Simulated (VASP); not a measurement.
# H4CN2O (Urea) (P-42_1m) in VASP: further runs

Aim: see how the results for H4CN2O (Urea) move with the level of theory and the settings. Levels: PBE, r2SCAN. Tasks: electric field gradients.

All numbers are computed with VASP 6.6.1; they aren't measurements. Logs are shortened: lines on timing, memory, paths and dates and some standing lists are left out, and cuts for length are marked.

**1. The structure**

It takes space group P-42_1m (No. 113, tetragonal). Conventional cell: a = 5.565 Å, b = 5.565 Å, c = 4.684 Å, α = 90.00°, β = 90.00°, γ = 90.00°. H (site symmetry m) is surrounded by 1 N at 1.01 Å. Around H (site symmetry m) lie 1 N at 1.01 Å. C (site symmetry 2mm) is surrounded by 1 O at 1.26 Å and 2 N at 1.34 Å. N (site symmetry m) has 2 H at 1.01 Å as nearest neighbours. O (site symmetry 2mm) is surrounded by 1 C at 1.26 Å.

**2. Electric field gradients, PBE**

Input file INCAR:

```
PREC     = Accurate       # precision mode
ENCUT    = 520            # plane-wave cutoff, eV
EDIFF    = 1E-8           # SCF threshold, eV
ISMEAR   = -1             # smearing method
SIGMA    = 0.02           # smearing width, eV
LREAL    = Auto         
LASPH    = True           # aspherical terms in the spheres
NELM     = 100            # most SCF steps
ALGO     = Fast           # electronic algorithm
ISIF     = 2              # what is computed and relaxed
LWAVE    = False          # write WAVECAR
LCHARG   = False          # write CHGCAR
GGA      = PE             # functional
LEFG     = True         
NBANDS   = 38             # bands
```

Input file KPOINTS:

```
regular mesh
0
Gamma
  5 5 5
```

Input file POSCAR:

```
H4CN2O
1.0
    5.5650000000      0.0000000000      0.0000000000
    0.0000000000      5.5650000000      0.0000000000
    0.0000000000      0.0000000000      4.6840000000
H C N O
8 2 4 2
Direct
    0.2575000000      0.7575000000      0.2827000000
    0.7575000000      0.7425000000      0.7173000000
    0.7425000000      0.2425000000      0.2827000000
    0.2425000000      0.2575000000      0.7173000000
    0.1441000000      0.6441000000      0.9620000000
    0.6441000000      0.8559000000      0.0380000000
    0.8559000000      0.3559000000      0.9620000000
    0.3559000000      0.1441000000      0.0380000000
    0.0000000000      0.5000000000      0.3260000000
    0.5000000000      0.0000000000      0.6740000000
    0.1459000000      0.6459000000      0.1766000000
    0.6459000000      0.8541000000      0.8234000000
    0.8541000000      0.3541000000      0.1766000000
    0.3541000000      0.1459000000      0.8234000000
    0.0000000000      0.5000000000      0.5953000000
    0.5000000000      0.0000000000      0.4047000000
```

Potentials or basis: VASP PAW PBE potentials, release 64 (H, C, N, O).

On the command line:

```bash
$ cat potpaw_PBE.64/H/POTCAR potpaw_PBE.64/C/POTCAR potpaw_PBE.64/N/POTCAR potpaw_PBE.64/O/POTCAR > POTCAR
$ mpirun -np 1 vasp_std > vasp.out
```

OUTCAR:

```text
PREC = Accurate
   ENCUT = 520
   EDIFF = 1E-8
   ISMEAR = -1
   LREAL = Auto
   LASPH = True
   NELM = 100
   ISIF = 2
   GGA = PE

 ion  position               nearest neighbor table
   1  0.258  0.758  0.283-  11 1.01
   2  0.758  0.742  0.717-  12 1.01
   3  0.742  0.242  0.283-  13 1.01
   4  0.242  0.258  0.717-  14 1.01
   5  0.144  0.644  0.962-  11 1.01
   6  0.644  0.856  0.038-  12 1.01
   7  0.856  0.356  0.962-  13 1.01
   8  0.356  0.144  0.038-  14 1.01
   9  0.000  0.500  0.326-  15 1.26  13 1.34  11 1.34
  10  0.500  0.000  0.674-  16 1.26  14 1.34  12 1.34
  11  0.146  0.646  0.177-   5 1.01   1 1.01   9 1.34
  12  0.646  0.854  0.823-   6 1.01   2 1.01  10 1.34
  13  0.854  0.354  0.177-   7 1.01   3 1.01   9 1.34
  14  0.354  0.146  0.823-   8 1.01   4 1.01  10 1.34
  15  0.000  0.500  0.595-   9 1.26
  16  0.500  0.000  0.405-  10 1.26

  LATTYP: Found a simple tetragonal cell.
 ALAT       =     5.5650000000
 C/A-ratio  =     0.8416891285

  Lattice vectors:

 A1 = (   5.5650000000,   0.0000000000,   0.0000000000)
 A2 = (   0.0000000000,   5.5650000000,   0.0000000000)
 A3 = (   0.0000000000,   0.0000000000,   4.6840000000)

Analysis of symmetry for initial positions (statically):
=====================================================================
 Subroutine PRICEL returns:
 Original cell was already a primitive cell.

 Routine SETGRP: Setting up the symmetry group for a
 simple tetragonal supercell.

 Subroutine GETGRP returns: Found  8 space group operations
 (whereof  4 operations were pure point group operations)
 out of a pool of 16 trial point group operations.

The static configuration has the point symmetry S_4 .
 The point group associated with its full space group is D_2d.

Analysis of symmetry for dynamics (positions and initial velocities):
=====================================================================
 Subroutine PRICEL returns:
 Original cell was already a primitive cell.

 Routine SETGRP: Setting up the symmetry group for a
[... 192 lines left out ...]
      6     -17.0692      2.00000
[... 691 lines left out ...]
     35      10.1065      0.00000
     36      10.5515      0.00000
 [bands above 36 left out]

------------------------ aborting loop because EDIFF is reached ----------------------------------------

  FORCE on cell =-STRESS in cart. coord.  units (eV):
  Direction    XX          YY          ZZ          XY          YZ          ZX
  --------------------------------------------------------------------------------------
  -------------------------------------------------------------------------------------
  Total        2.2179520      2.2179520      6.0394131      0.0000000      0.0000000      0.0000000
  in kB       24.4971463     24.4971463     66.7049550      0.0000000      0.0000000      0.0000000
  external PRESSURE =      38.5664159 kB  Pullay stress =       0.0000000 kB

 VOLUME and BASIS-vectors are now :
 -----------------------------------------------------------------------------
  energy-cutoff  :      520.00
  volume of cell :      145.06
      direct lattice vectors                 reciprocal lattice vectors
     5.565000000  0.000000000  0.000000000     0.179694519  0.000000000  0.000000000
     0.000000000  5.565000000  0.000000000     0.000000000  0.179694519  0.000000000
     0.000000000  0.000000000  4.684000000     0.000000000  0.000000000  0.213492741

 POSITION                                       TOTAL-FORCE (eV/Angst)
 -----------------------------------------------------------------------------------
      1.43299      4.21549      1.32417         0.295550      0.295550      0.143176
      4.21549      4.13201      3.35983         0.295550     -0.295550     -0.143176
      4.13201      1.34951      1.32417        -0.295550     -0.295550      0.143176
      1.34951      1.43299      3.35983        -0.295550      0.295550     -0.143176
      0.80192      3.58442      4.50601         0.022999      0.022999     -0.563755
      3.58442      4.76308      0.17799         0.022999     -0.022999      0.563755
[... 8 lines left out ...]
      0.00000      2.78250      2.78839         0.000000     -0.000000      0.944901
      2.78250      0.00000      1.89561         0.000000     -0.000000     -0.944901
 -----------------------------------------------------------------------------------
    total drift:                                0.000000      0.000000      0.000000

  FREE ENERGIE OF THE ION-ELECTRON SYSTEM (eV)
  ---------------------------------------------------
  free  energy   TOTEN  =       -97.3181548578 eV

  energy  without entropy=      -97.3181548578  energy(sigma->0) =      -97.31815486

 Electric field gradients (V/A^2)
---------------------------------------------------------------------
 ion       V_xx      V_yy      V_zz      V_xy      V_xz      V_yz
---------------------------------------------------------------------
   1       1.029     1.029    -2.058    21.768    15.203    15.203
   2       1.029     1.029    -2.058   -21.768   -15.203    15.203
   3       1.029     1.029    -2.058    21.768   -15.203   -15.203
   4       1.029     1.029    -2.058   -21.768    15.203   -15.203
   5     -18.232   -18.232    36.463     3.131    -0.037    -0.037
   6     -18.232   -18.232    36.463    -3.131     0.037    -0.037
[... 8 lines left out ...]
  15     -60.060   -60.060   120.120   -62.919     0.000    -0.000
  16     -60.060   -60.060   120.120    62.919    -0.000     0.000
---------------------------------------------------------------------

 Electric field gradients after diagonalization (V/A^2)
 (convention: |V_zz| > |V_xx| > |V_yy|)
----------------------------------------------------------------------
 ion       V_xx      V_yy      V_zz     asymmetry (V_yy - V_xx)/ V_zz
----------------------------------------------------------------------
   1     -20.739   -14.464    35.203       0.178
   2     -20.739   -14.464    35.203       0.178
   3     -20.739   -14.464    35.203       0.178
   4     -20.739   -14.464    35.203       0.178
   5     -21.363   -15.100    36.463       0.172
   6     -21.363   -15.100    36.463       0.172
[... 8 lines left out ...]
  15     120.120     2.859  -122.979       0.953
  16     120.120     2.859  -122.979       0.953
----------------------------------------------------------------------

           NMR quadrupolar parameters

 Cq : quadrupolar parameter    Cq=e*Q*V_zz/h
 eta: asymmetry parameters     (V_yy - V_xx)/ V_zz
 Q  : nuclear electric quadrupole moment in mb (millibarn)
----------------------------------------------------------------------
 ion       Cq(MHz)       eta       Q (mb)
----------------------------------------------------------------------
   1       0.085       0.178       1.000
   2       0.085       0.178       1.000
   3       0.085       0.178       1.000
   4       0.085       0.178       1.000
   5       0.088       0.172       1.000
   6       0.088       0.172       1.000
[... 8 lines left out ...]
  15      -0.297       0.953       1.000
  16      -0.297       0.953       1.000
----------------------------------------------------------------------
```

OSZICAR:

```text
N       E                     dE             d eps       ncg     rms          rms(c)
DAV:   1     0.248892974760E+03    0.24889E+03   -0.23587E+04  1368   0.113E+03
DAV:   2    -0.841983154893E+02   -0.33309E+03   -0.32040E+03  1840   0.272E+02
DAV:   3    -0.105970718657E+03   -0.21772E+02   -0.21647E+02  1704   0.726E+01
DAV:   4    -0.106246237211E+03   -0.27552E+00   -0.27521E+00  1732   0.934E+00
DAV:   5    -0.106251635086E+03   -0.53979E-02   -0.53972E-02  1688   0.120E+00    0.190E+01
RMM:   6    -0.977293765704E+02    0.85223E+01   -0.18065E+01  1460   0.188E+01    0.831E+00
RMM:   7    -0.974125457176E+02    0.31683E+00   -0.41088E+00  1660   0.918E+00    0.512E+00
RMM:   8    -0.973348491896E+02    0.77697E-01   -0.43457E-01  1767   0.347E+00    0.111E+00
RMM:   9    -0.973159795648E+02    0.18870E-01   -0.84620E-02  1812   0.141E+00    0.270E-01
RMM:  10    -0.973190446510E+02   -0.30651E-02   -0.25827E-02  1748   0.711E-01    0.245E-01
RMM:  11    -0.973179381075E+02    0.11065E-02   -0.35014E-03  1814   0.313E-01    0.687E-02
RMM:  12    -0.973181319359E+02   -0.19383E-03   -0.14412E-03  1704   0.178E-01    0.267E-02
RMM:  13    -0.973181526206E+02   -0.20685E-04   -0.27176E-04  1882   0.704E-02    0.136E-02
RMM:  14    -0.973181540902E+02   -0.14696E-05   -0.25934E-05  1816   0.259E-02    0.745E-03
RMM:  15    -0.973181548252E+02   -0.73503E-06   -0.91175E-06  1792   0.143E-02    0.229E-03
RMM:  16    -0.973181548084E+02    0.16818E-07   -0.18642E-06  1843   0.662E-03    0.905E-04
RMM:  17    -0.973181548616E+02   -0.53249E-07   -0.49471E-07  1825   0.332E-03    0.416E-04
RMM:  18    -0.973181548578E+02    0.38322E-08   -0.97668E-08  1801   0.150E-03
   1 F= -.97318155E+02 E0= -.97318155E+02  d E =-.315394E-11
```

stdout:

```text
POSCAR found type information on POSCAR H C N O
 POSCAR found :  4 types and      16 ions
 scaLAPACK will be used
 LDA part: xc-table for (Slater+PW92), standard interpolation
 POSCAR, INCAR and KPOINTS ok, starting setup
 FFT: planning ... GRIDC
 FFT: planning ... GRID_SOFT
 FFT: planning ... GRID
 WAVECAR not read
 entering main loop
ion   1

ion   2

ion   3

ion   4

ion   5

ion   6

ion   7

ion   8

ion   9

ion  10

ion  11

ion  12

ion  13

ion  14

ion  15

ion  16
```

Wall time 2.2 min (1 thread of Intel Xeon Platinum 8488C (Sapphire Rapids), shared host); peak memory 0.25 GiB.

What came out:

```yaml
Free_energy: -97.3182 eV
Pressure: 3.9 GPa
Largest_force: 0.945 eV/Å
Band_gap_on_the_k_mesh: 5.17 eV, direct
```

Forces on the atoms (eV/Å):
```
H    0.296  0.296  0.143
H    0.296 -0.296 -0.143
H   -0.296 -0.296  0.143
H   -0.296  0.296 -0.143
H    0.023  0.023 -0.564
H    0.023 -0.023  0.564
H   -0.023 -0.023 -0.564
H   -0.023  0.023  0.564
C    0.000  0.000 -0.554
C    0.000  0.000  0.554
N   -0.084 -0.084  0.236
N   -0.084  0.084 -0.236
N    0.084  0.084  0.236
N    0.084 -0.084 -0.236
O    0.000  0.000  0.945
O    0.000  0.000 -0.945
```

Electric field gradients, principal values (V/Å²):
| atom | Vxx | Vyy | Vzz |
| --- | --- | --- | --- |
| 1 H | -14.464 | -20.739 | 35.203 |
| 2 H | -14.464 | -20.739 | 35.203 |
| 3 H | -14.464 | -20.739 | 35.203 |
| 4 H | -14.464 | -20.739 | 35.203 |
| 5 H | -15.100 | -21.363 | 36.463 |
| 6 H | -15.100 | -21.363 | 36.463 |
| 7 H | -15.100 | -21.363 | 36.463 |
| 8 H | -15.100 | -21.363 | 36.463 |
| 9 C | -15.915 | -18.333 | 34.249 |
| 10 C | -15.915 | -18.333 | 34.249 |
| 11 N | 26.175 | 48.818 | -74.993 |
| 12 N | 26.175 | 48.818 | -74.993 |
| 13 N | 26.175 | 48.818 | -74.993 |
| 14 N | 26.175 | 48.818 | -74.993 |
| 15 O | 2.859 | 120.120 | -122.979 |
| 16 O | 2.859 | 120.120 | -122.979 |

Caveat: an odd mesh through Γ misses points on the zone boundary, where band edges often lie. As with any semilocal functional, this PBE gap is likely too small.

**3. Electric field gradients, r2SCAN**

Input file POSCAR:

```
H4CN2O
1.0
    5.5650000000      0.0000000000      0.0000000000
    0.0000000000      5.5650000000      0.0000000000
    0.0000000000      0.0000000000      4.6840000000
H C N O
8 2 4 2
Direct
    0.2602947135      0.7602947135      0.2839902709
    0.7602947135      0.7397052865      0.7160097291
    0.7397052865      0.2397052865      0.2839902709
    0.2397052865      0.2602947135      0.7160097291
    0.1441426722      0.6441426722      0.9622492632
    0.6441426722      0.8558573278      0.0377507368
    0.8558573278      0.3558573278      0.9622492632
    0.3558573278      0.1441426722      0.0377507368
    0.0000000000      0.5000000000      0.3295548648
    0.5000000000      0.0000000000      0.6704451352
    0.1463637615      0.6463637615      0.1798307929
    0.6463637615      0.8536362385      0.8201692071
    0.8536362385      0.3536362385      0.1798307929
    0.3536362385      0.1463637615      0.8201692071
    0.0000000000      0.5000000000      0.6013029083
    0.5000000000      0.0000000000      0.3986970917
```

Input file INCAR.step1:

```
PREC = Accurate
ENCUT = 520
ISMEAR = -1
SIGMA = 0.02
LREAL = Auto
LASPH = True
NELM = 100
NBANDS = 38
GGA = PE
ALGO = Normal
EDIFF = 1E-4
LWAVE = True
LCHARG = False
```

Input file INCAR.step2:

```
PREC = Accurate
ENCUT = 520
EDIFF = 1E-8
ISMEAR = -1
SIGMA = 0.02
LREAL = Auto
LASPH = True
NELM = 100
ALGO = Normal
ISIF = 2
LWAVE = False
LCHARG = False
METAGGA = R2SCAN
LMIXTAU = True
LEFG = True
NBANDS = 38
ISTART = 1
```

KPOINTS is that of step 2.

Potentials or basis: VASP PAW PBE potentials, release 64 (H, C, N, O).

On the command line:

```bash
$ cat potpaw_PBE.64/H/POTCAR potpaw_PBE.64/C/POTCAR potpaw_PBE.64/N/POTCAR potpaw_PBE.64/O/POTCAR > POTCAR
$ cp INCAR.step1 INCAR
$ mpirun -np 1 vasp_std > vasp.out
$ cp INCAR.step2 INCAR
$ mpirun -np 1 vasp_std > vasp.out
```

OUTCAR:

```text
PREC = Accurate
   ENCUT = 520
   EDIFF = 1E-8
   ISMEAR = -1
   LREAL = Auto
   LASPH = True
   NELM = 100
   ISIF = 2
   METAGGA = R2SCAN
   ISTART = 1

 ion  position               nearest neighbor table
   1  0.260  0.760  0.284-  11 1.02
   2  0.760  0.740  0.716-  12 1.02
   3  0.740  0.240  0.284-  13 1.02
   4  0.240  0.260  0.716-  14 1.02
   5  0.144  0.644  0.962-  11 1.02
   6  0.644  0.856  0.038-  12 1.02
   7  0.856  0.356  0.962-  13 1.02
   8  0.356  0.144  0.038-  14 1.02
   9  0.000  0.500  0.330-  15 1.27  13 1.35  11 1.35
  10  0.500  0.000  0.670-  16 1.27  14 1.35  12 1.35
  11  0.146  0.646  0.180-   5 1.02   1 1.02   9 1.35
  12  0.646  0.854  0.820-   6 1.02   2 1.02  10 1.35
  13  0.854  0.354  0.180-   7 1.02   3 1.02   9 1.35
[... 988 lines left out ...]
---------------------------------------------------------------------

 Electric field gradients after diagonalization (V/A^2)
 (convention: |V_zz| > |V_xx| > |V_yy|)
----------------------------------------------------------------------
 ion       V_xx      V_yy      V_zz     asymmetry (V_yy - V_xx)/ V_zz
----------------------------------------------------------------------
   1     -19.177   -12.923    32.100       0.195
   2     -19.177   -12.923    32.100       0.195
   3     -19.177   -12.923    32.100       0.195
   4     -19.177   -12.923    32.100       0.195
   5     -19.546   -13.339    32.884       0.189
   6     -19.546   -13.339    32.884       0.189
[... 8 lines left out ...]
  15    -126.239    -1.803   128.042       0.972
  16    -126.239    -1.803   128.042       0.972
----------------------------------------------------------------------

           NMR quadrupolar parameters

 Cq : quadrupolar parameter    Cq=e*Q*V_zz/h
 eta: asymmetry parameters     (V_yy - V_xx)/ V_zz
 Q  : nuclear electric quadrupole moment in mb (millibarn)
----------------------------------------------------------------------
 ion       Cq(MHz)       eta       Q (mb)
----------------------------------------------------------------------
   1       0.078       0.195       1.000
   2       0.078       0.195       1.000
   3       0.078       0.195       1.000
   4       0.078       0.195       1.000
   5       0.080       0.189       1.000
   6       0.080       0.189       1.000
[... 8 lines left out ...]
  15       0.310       0.972       1.000
  16       0.310       0.972       1.000
----------------------------------------------------------------------
```

OUTCAR.step1:

```text
PREC = Accurate
   ENCUT = 520
   ISMEAR = -1
   LREAL = Auto
   LASPH = True
[... 965 lines left out ...]
      0.80215      3.58465      4.50718         0.000223      0.000223      0.016853
      3.58465      4.76285      0.17682         0.000223     -0.000223     -0.016853
[... 8 lines left out ...]
      0.00000      2.78250      2.81650        -0.000000      0.000000      0.314144
      2.78250      0.00000      1.86750        -0.000000      0.000000     -0.314144
 -----------------------------------------------------------------------------------
    total drift:                                0.000000      0.000000     -0.000000

  FREE ENERGIE OF THE ION-ELECTRON SYSTEM (eV)
  ---------------------------------------------------
  free  energy   TOTEN  =       -97.3629640308 eV

  energy  without entropy=      -97.3629640308  energy(sigma->0) =      -97.36296403
```

OSZICAR.step1:

```text
N       E                     dE             d eps       ncg     rms          rms(c)
DAV:   1     0.247110014072E+03    0.24711E+03   -0.23545E+04  1368   0.113E+03
DAV:   2    -0.838020410696E+02   -0.33091E+03   -0.31812E+03  1838   0.270E+02
DAV:   3    -0.105630820725E+03   -0.21829E+02   -0.21702E+02  1696   0.727E+01
DAV:   4    -0.105911098750E+03   -0.28028E+00   -0.27993E+00  1736   0.938E+00
DAV:   5    -0.105916687978E+03   -0.55892E-02   -0.55886E-02  1694   0.121E+00    0.186E+01
DAV:   6    -0.978609505796E+02    0.80557E+01   -0.19736E+01  1642   0.219E+01    0.819E+00
DAV:   7    -0.974508939350E+02    0.41006E+00   -0.14868E+00  1690   0.616E+00    0.506E+00
DAV:   8    -0.973618982800E+02    0.88996E-01   -0.33481E-01  1706   0.280E+00    0.103E+00
DAV:   9    -0.973598668936E+02    0.20314E-02   -0.25856E-02  1690   0.960E-01    0.325E-01
DAV:  10    -0.973622508416E+02   -0.23839E-02   -0.55766E-03  1554   0.420E-01    0.109E-01
DAV:  11    -0.973627799272E+02   -0.52909E-03   -0.41353E-04  1562   0.129E-01    0.431E-02
DAV:  12    -0.973629483801E+02   -0.16845E-03   -0.17206E-04  1174   0.815E-02    0.135E-02
DAV:  13    -0.973629640308E+02   -0.15651E-04   -0.26132E-05  1228   0.317E-02
   1 F= -.97362964E+02 E0= -.97362964E+02  d E =-.189846E-12
```

Run time: 5.8 min. Hardware: 1 thread of Intel Xeon Platinum 8488C (Sapphire Rapids), shared host; peak memory 0.28 GiB.

Results:

```
Free energy            : -104.8096 eV
Pressure               : -1.9 GPa
Largest force          : 0.287 eV/Å
Band gap on the k mesh : 5.56 eV, direct
```

Forces on the atoms (eV/Å):
```
H   -0.183 -0.183 -0.124
H   -0.183  0.183  0.124
H    0.183  0.183 -0.124
H    0.183 -0.183  0.124
H   -0.013 -0.013  0.272
H   -0.013  0.013 -0.272
H    0.013  0.013  0.272
H    0.013 -0.013 -0.272
C    0.000  0.000 -0.109
C    0.000  0.000  0.109
N    0.033  0.033 -0.023
N    0.033 -0.033  0.023
N   -0.033 -0.033 -0.023
N   -0.033  0.033  0.023
O    0.000  0.000 -0.173
O    0.000  0.000  0.173
```

Electric field gradients, principal values (V/Å²):
```tsv
atom	Vxx	Vyy	Vzz
1 H	-12.923	-19.177	32.100
2 H	-12.923	-19.177	32.100
3 H	-12.923	-19.177	32.100
4 H	-12.923	-19.177	32.100
5 H	-13.339	-19.546	32.884
6 H	-13.339	-19.546	32.884
7 H	-13.339	-19.546	32.884
8 H	-13.339	-19.546	32.884
9 C	-18.174	-20.035	38.208
10 C	-18.174	-20.035	38.208
11 N	26.258	50.545	-76.803
12 N	26.258	50.545	-76.803
13 N	26.258	50.545	-76.803
14 N	26.258	50.545	-76.803
15 O	-1.803	-126.239	128.042
16 O	-1.803	-126.239	128.042
```

Caveat: the PAW data sets were made with another functional, which shifts forces and pressure a little; an odd mesh through Γ misses points on the zone boundary, where band edges often lie.
